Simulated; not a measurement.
The calculation used DFT PBE, scalar-relativistic, plane waves, PAW. Cutoff 420 eV, Γ-centred meshes of about 0.25 Å⁻¹ or finer for metals and 0.3 Å⁻¹ for insulators (2π included), Gaussian smearing. No spin polarisation. Cell and atoms relax within the symmetry of the start, first on a coarse mesh.

One candidate of a structure search for LaSb was built on the sites of a database cell of EuAs (P-6m2), with a guessed size:

```
La Sb
1.0
     4.80070    0.00000    0.00000
    -2.40035    4.15753    0.00000
     0.00000    0.00000    6.45336
La Sb
2 2
Direct
  0.00000 0.00000 0.50000
  0.33333 0.66667 0.00000
  0.66667 0.33333 0.75370
  0.66667 0.33333 0.24630
```

Problem. What does it relax into?

Solution. It goes from P-6m2 at 32.2 Å³/atom to P6_3/mmc at 35.0 Å³/atom, and is of the anti-nickel arsenide type. Conventional cell: a = 4.546 Å, c = 7.813 Å. Around La lie 6 Sb at 3.27 Å; around Sb lie 6 La at 3.27 Å.

```cif
data_structure
_symmetry_space_group_name_H-M 'P6_3/mmc'
_symmetry_Int_Tables_number 194
_cell_length_a 4.5463
_cell_length_b 4.5463
_cell_length_c 7.8128
_cell_angle_alpha 90.000
_cell_angle_beta 90.000
_cell_angle_gamma 120.000
_cell_volume 139.84
loop_
_atom_site_label
_atom_site_type_symbol
_atom_site_symmetry_multiplicity
_atom_site_Wyckoff_symbol
_atom_site_fract_x
_atom_site_fract_y
_atom_site_fract_z
_atom_site_occupancy
La1 La 2 c 0.33333 0.66667 0.25000 1
Sb1 Sb 2 a 0.00000 0.00000 0.50000 1
```

Problem. Compare it with the best structure found for LaSb at this level.

Solution. It lies 99 meV/atom above the lowest cell, into which a cell as deposited in COD also relaxes. That cell is of the rock salt type. Space group Fm-3m (No. 225), cubic, a = 6.549 Å. La is surrounded by 6 Sb at 3.27 Å; Sb is surrounded by 6 La at 3.27 Å. Counting Sb atoms around La (those within 1.25 times the shortest such distance or 1.15 times the sum of covalent radii, 1.27 where that leaves under three), the guess's end and the lowest cell both have La 6. The lowest cell has 35.1 Å³/atom and no gap on its mesh; the guess's end has none either.

Spin–orbit coupling, which can matter for Sb, is left out. The guess's end is held by its symmetry and can be a saddle point. Forms with larger cells weren't tried and may lie lower. Some structure types and database cells were kept out of the candidates from the start, so a known form may be missing.

Time and hardware: 5 of the runs behind this (PBE cell relaxation; inputs of 2 to 4 atoms) took 12 s to 2.4 min of wall time each (median 14 s), on one thread of Intel Xeon 6975P-C (Granite Rapids). Launch command: `dft run input.yaml --threads 1 --pin off --max-ram 2560MiB --backend cpu --events-out ev --progress --plain --runs-dir out`. The hosts were shared, and the program was a development build.
